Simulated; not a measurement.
## AlGaN$_{2}$ under pressure: fit and missing row

AlGaN$_{2}$, P3m1, a = 3.143 Å, c = 5.093 Å. The structure is a Materials Project entry; whether it is the stable form wasn't checked. The program: r2SCAN, PAW, 500 eV, Γ-centred 12×12×6 mesh on 4 atoms, Gaussian smearing 0.02 eV; no spin polarisation. Cell and atoms are relaxed at each pressure, and no other structure is tried, so the rows at high pressure may lie past a change of phase.

```
V (Å³/atom) P (GPa)
          ?    59.99
      9.701    30.00
     10.216    15.00
     10.504     8.06
     10.740     3.03
     10.895     0.00
     11.060    -2.98
```

**Question.** Take V0 = 10.895 Å³/atom, fit the third-order Birch–Murnaghan form to the other rows, and predict the missing volume.

**Answer.** With the Eulerian strain f = ½[(V0/V)^(2/3) − 1] and y = P/[3f(1 + 2f)^(5/2)], the form is the line y = B0 + 1.5 B0 (B0′ − 4) f. Rows (f, y): 0.04023, 204.8; 0.02192, 204.9; 0.01233, 205.0; 0.00480, 205.5; -0.00499, 204.1. Means f = 0.01486, y = 204.86; Σ(Δf)² = 0.001195, ΣΔfΔy = 0.007054; the slope is their ratio. y = 204.8 + 5.902 f GPa, so B0 = 204.8 GPa and B0′ = 4 + 2 × (5.902)/(3 × 204.8) = 4.02. P = 59.99 GPa is met at f = 0.07017 (y = 205.21), so V = V0 (1 + 2f)^(−3/2) = 8.947 Å³/atom. The run gave 8.942 Å³/atom, so the fit is 0.005 Å³/atom too high, a small miss on the scale of the series. The form still works here, 91 % of the fitted range beyond its end.

Run times: 13 of the runs behind this (inputs of 4 atoms) took 19 to 77 s of wall time each (median 38 s), on one thread of Arm Neoverse V1 or Intel Xeon Platinum 8488C (Sapphire Rapids). Of these: r2SCAN cell relaxation, 38 s. Launch command: `dft run input.yaml --threads 1 --pin off --max-ram 2560MiB --backend cpu --events-out ev --progress --plain --runs-dir out`. The hosts were shared, so the times are rough. The program was a development build.
